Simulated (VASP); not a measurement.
Input of a VASP 6.6.1 run:

File INCAR:

```
SYSTEM = H4C
ALGO = Normal ; EDIFF = 1E-6
ENCUT = 520 ; GGA = PE
ISIF = 2 ; ISMEAR = 0
IVDW = 12 ; LASPH = .TRUE.
LCHARG = .FALSE. ; LREAL = .FALSE.
LWAVE = .FALSE. ; NBANDS = 12
NELM = 100 ; PREC = Accurate
SIGMA = 0.05
```

The input KPOINTS:

```
k-points
0
G
  6 6 6
  0 0 0
```

POSCAR

```
H4C
1.0
   -2.4789246809      2.4789246809      2.4789246809
    2.4789246809     -2.4789246809      2.4789246809
    2.4789246809      2.4789246809     -2.4789246809
H C
4 1
Direct
    0.0000000000      0.0000000000      0.7463128700
    0.7463128700      0.0000000000      0.0000000000
    0.0000000000      0.7463128700      0.0000000000
    0.2536871300      0.2536871300      0.2536871300
    0.0142623692     -0.0142623692      0.0000000000
```

Potentials or basis: VASP PAW PBE potentials, release 64 (H, C).

Run with:

```sh
$ cat potpaw_PBE.64/H/POTCAR potpaw_PBE.64/C/POTCAR > POTCAR
$ mpirun -np 1 vasp_std > vasp.out
```

(1) Predict the dispersion energy per atom.

(2) Predict the pressure.

## Answers

(1) -0.025 eV.

(2) 0.9 GPa.

The PBE+D3(BJ) single point behind this (5 atoms in its input) took 17 s on one MPI rank of AMD EPYC 9R45 (Zen 5). The host was shared with other jobs, which can slow a run.
